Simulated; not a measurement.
# Sr4Tl2CO9 — coordination and ⁸⁷Sr quadrupole coupling

Cell: a computed structure from the Materials Project (it need not be an observed phase), taken as it stands.

Space group Imm2 (No. 44); a = 5.1299, b = 19.0862, c = 5.0833 Å.

```
site  Wyckoff  site symmetry       x       y       z
 Sr1       4d            m..  0.5000  0.1113  0.0110
 Sr2       4d            m..  0.0000  0.1134  0.5255
  Tl       4d            m..  0.0000  0.2526  0.0100
   C       2a            mm2  0.0000  0.0000  0.0217
  O8       4d            m..  0.0000  0.1415  0.0161
 O10       4d            m..  0.5000  0.2495  0.0076
 O12       4d            m..  0.0000  0.6346  0.0094
 O14       4c            .m.  0.7188  0.5000  0.3925
 O16       2a            mm2  0.0000  0.0000  0.2772
```

One atom of each set is listed; the run and its k-mesh use a cell of 16 atoms with edges of 10.20, 10.20, 10.20 Å.

Level of theory: DFT, PBE, plane waves and PAW, scalar-relativistic, 420 eV cutoff, Γ-centred 6×6×6 k-points, Fermi–Dirac smearing 0.02 eV.

Q(⁸⁷Sr) = 305.0 mb.

Question: Rank these Sr sites by |C_Q|, smallest first.
A. Sr2: 8 O at 2.51–3.07 Å
B. Sr1: 7 O at 2.57–2.64 Å

Answer: B (25.3 MHz, η = 0.84), A (30.0 MHz, η = 0.35).

Like point charges on the first shell alone (each adding as 1/d³) would put Sr1 above Sr2: the covalent part of each bond and the atoms beyond the first shell count as well.

The largest force is 0.3 eV/Å, so the atoms aren't at the calculated equilibrium and relaxing them would move these values. Without spin–orbit coupling (the program notes it for Sr) the gradients can shift by some per cent, and by up to a factor of two, as the program warns.

The run behind this (16 atoms in its input) took 2.8 min on one thread of Arm Neoverse V1. Launch command: `dft run input.yaml --threads 1 --pin off --max-ram 2560MiB --backend cpu --events-out ev --progress --plain --runs-dir out`. The host was shared with other jobs. The program was a development build.
